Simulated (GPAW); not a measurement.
# CsBr (Pm-3m) in GPAW: reference runs, part 2 of 2

GPAW 26.7.0.

### Step 4. Equation of state, PBE

run.py reads:

```python
from ase import Atoms
from ase.eos import EquationOfState
from ase.io import Trajectory
from ase.units import GPa
from gpaw import GPAW, PW

atoms = Atoms(['Cs', 'Br'],
              cell=[[4.32562222, 0.0, 0.0],
                    [0.0, 4.32562222, 0.0],
                    [0.0, 0.0, 4.32562222]],
              scaled_positions=[[0.0, 0.0, 0.0],
                                [0.5, 0.5, 0.5]],
              pbc=True)

traj = Trajectory('eos.traj', 'w')
volumes, energies = [], []
for x in [0.94, 0.96, 0.98, 1.0, 1.02, 1.04, 1.06]:
    a = atoms.copy()
    a.set_cell(atoms.cell * x**(1 / 3), scale_atoms=True)
    calc = GPAW(mode=PW(600),
                xc='PBE',
                kpts={'size': (6, 6, 6), 'gamma': True},
                occupations={'name': 'fermi-dirac', 'width': 0.05},
                nbands=16,
                convergence={'density': 1e-05, 'energy': 1e-05},
                maxiter=150,
                txt=f'eos-{x:.2f}.txt')
    a.calc = calc
    energies.append(a.get_potential_energy(force_consistent=True))
    volumes.append(a.get_volume())
    p = -a.get_stress()[:3].mean() / GPa
    calc.write(f'eos-{x:.2f}.gpw')
    traj.write(a)
    print(f'{x:.2f} {volumes[-1]:10.4f} A^3 {energies[-1]:14.6f} eV {p:9.3f} GPa', flush=True)

v0, e0, B = EquationOfState(volumes, energies, eos='birchmurnaghan').fit()
print(f'V0 = {v0:.4f} A^3, E0 = {e0:.6f} eV, B0 = {B / GPa:.2f} GPa')
```

Potentials or basis: GPAW PAW data sets (gpaw-data 1.2.1), pw.

On the command line:

```
$ OMP_NUM_THREADS=1 python run.py
```

Output:

```text
__  _  _
 | _ |_)|_||  |
 |__||  | ||/\| - 26.7.0

Input parameters:
  mode=PW(ecut=600.0),
  convergence={'density': 1e-05, 'energy': 1e-05},
  kpts=MonkhorstPack(size=(6, 6, 6), gamma=True),
  maxiter=150,
  nbands=16,
  occupations=Occupations(name='fermi-dirac', width=0.05),
  xc=XC(name='PBE')

Diagonalizing LCAO Hamiltonian
Converting LCAO to pw mode
    .---------.
   /|         |
  / |         |
 *  |         |
 |  |   Br    |
 |  .---------.
 | /         /
 |/         /
 Cs--------*

Atoms  # Å, Bohr magnetons
|   | symbol |        x |        y |        z |    initial magnetic moments |
|---|--------|----------|----------|----------|-----------------------------|
| 0 |     Cs | 0.000000 | 0.000000 | 0.000000 | ( 0.0000,  0.0000,  0.0000) |
| 1 |     Br | 2.118660 | 2.118660 | 2.118660 | ( 0.0000,  0.0000,  0.0000) |

Unit cell  # Å
| periodic |        x |        y |        z |  lengths |    angles |
|----------|----------|----------|----------|----------|-----------|
[... 196 lines left out ...]
|iter:   7| |   -5.941934c| -6.38 | -3.43 |
|iter:   8| |   -5.941934c| -7.54c| -4.06 |
|iter:   9| |   -5.941934c| -7.99c| -5.07c|

Converged in 9 steps
Energy contributions relative to reference atoms: (reference = -282702.324215)

Energy contributions:
  Kinetic:          10.034053
  Coulomb:          -8.939106
  Zero:             -0.043424
  External:          0.000000
  Xc:               -6.993457
  Entropy:          -0.000000
  Spinorbit:         0.000000
  ----------------------------
  Free energy:      -5.941934
  Extrapolated:     -5.941934

dipole moment: (-23.832829, -23.832829, -23.832829)  # |e|*Ang

Fermi level: 4.517
Eigenvalues  # (at kpt = [0.000, 0.000, 0.000])
| band index |      eig [eV] | occ [0-2] |
|------------|---------------|-----------|
|          0 |       -17.171 |     2.000 |
|          1 |        -9.865 |     2.000 |
|          2 |        -3.779 |     2.000 |
|          3 |        -3.779 |     2.000 |
|          4 |        -3.779 |     2.000 |
|          5 |         2.541 |     2.000 |
[... 8 lines left out ...]
|         14 |        14.782 |     0.000 |
|         15 |        14.783 |     0.000 |

Gap: 4.661 eV
Transition (v -> c):
  (s=0, k=0, n=7, [0.00, 0.00, 0.00]) -> (s=0, k=0, n=8, [0.00, 0.00, 0.00])
No difference between direct/indirect transitions

Stress tensor  # eV/Ang^3
|         x |         y |         z |
|-----------|-----------|-----------|
| -0.010955 |  0.000000 |  0.000000 |
|  0.000000 | -0.010955 |  0.000000 |
|  0.000000 |  0.000000 | -0.010955 |

# Writing to eos-0.94.gpw (mode='')
```

stdout:

```text
0.94    76.0805 A^3      -5.941934 eV     1.755 GPa
0.96    77.6993 A^3      -5.957570 eV     1.341 GPa
0.98    79.3180 A^3      -5.969321 eV     0.973 GPa
1.00    80.9368 A^3      -5.977550 eV     0.646 GPa
1.02    82.5555 A^3      -5.982669 eV     0.355 GPa
1.04    84.1742 A^3      -5.985014 eV     0.095 GPa
1.06    85.7930 A^3      -5.984874 eV    -0.136 GPa
V0 = 84.8789 A^3, E0 = -5.985241 eV, B0 = 12.25 GPa
```

eos-0.96.txt:

```text
SCF iterations
|iter     | |      energy | eigst |  dens |
|---------|-|-------------|-------|-------|
|iter:   1| |   -6.302398 | -0.98 |       |
|iter:   2| |   -6.240331 | -3.11 | -1.25 |
|iter:   3| |   -5.960492 | -2.14 | -1.29 |
|iter:   4| |   -5.957081 | -3.74 | -1.76 |
|iter:   5| |   -5.957450 | -4.40 | -2.17 |
[... 40 lines left out ...]
|         14 |        14.537 |     0.000 |
|         15 |        14.537 |     0.000 |

Gap: 4.580 eV
Transition (v -> c):
  (s=0, k=0, n=7, [0.00, 0.00, 0.00]) -> (s=0, k=0, n=8, [0.00, 0.00, 0.00])
No difference between direct/indirect transitions

Stress tensor  # eV/Ang^3
|         x |         y |         z |
|-----------|-----------|-----------|
| -0.008371 |  0.000000 |  0.000000 |
|  0.000000 | -0.008371 |  0.000000 |
|  0.000000 |  0.000000 | -0.008371 |

# Writing to eos-0.96.gpw (mode='')
```

It took 67 s on 1 thread of Arm Neoverse V2, shared host; peak memory 0.24 GiB.

What came out:

```yaml
Equilibrium_volume: 42.44 Å³/atom
Bulk_modulus: 12.3 GPa
Pressure_derivative_of_the_bulk_modulus: 4.9
```

Energy against volume, from the lowest point:
```
volume (Å³/atom)  energy (meV/atom)
          38.040              21.54
          38.850              13.72
          39.659               7.85
          40.468               3.73
          41.278               1.17
          42.087               0.00
          42.896               0.07
```

### Step 5. The runs side by side

| task | cell | gap on the mesh (eV) | pressure (GPa) |
| --- | --- | --- | --- |
| single point | as given | 4.42 | 0.6 |
| single point | atoms moved at random, drawn with an rms of 0.05 Å | 4.42 | 0.7 |
| equation of state | as given | - | - |

Alike in all rows: level PBE; potentials or basis GPAW PAW data sets (gpaw-data 1.2.1), pw; no spin polarisation; k mesh 6 × 6 × 6; cutoff (eV) 600; smearing fermi-dirac 0.05 eV.

Caveats: spin-orbit coupling is left out, which moves the levels of the heavy elements (some runs).

Total energies depend on the potentials used, so only differences within one code and one set of settings carry meaning.
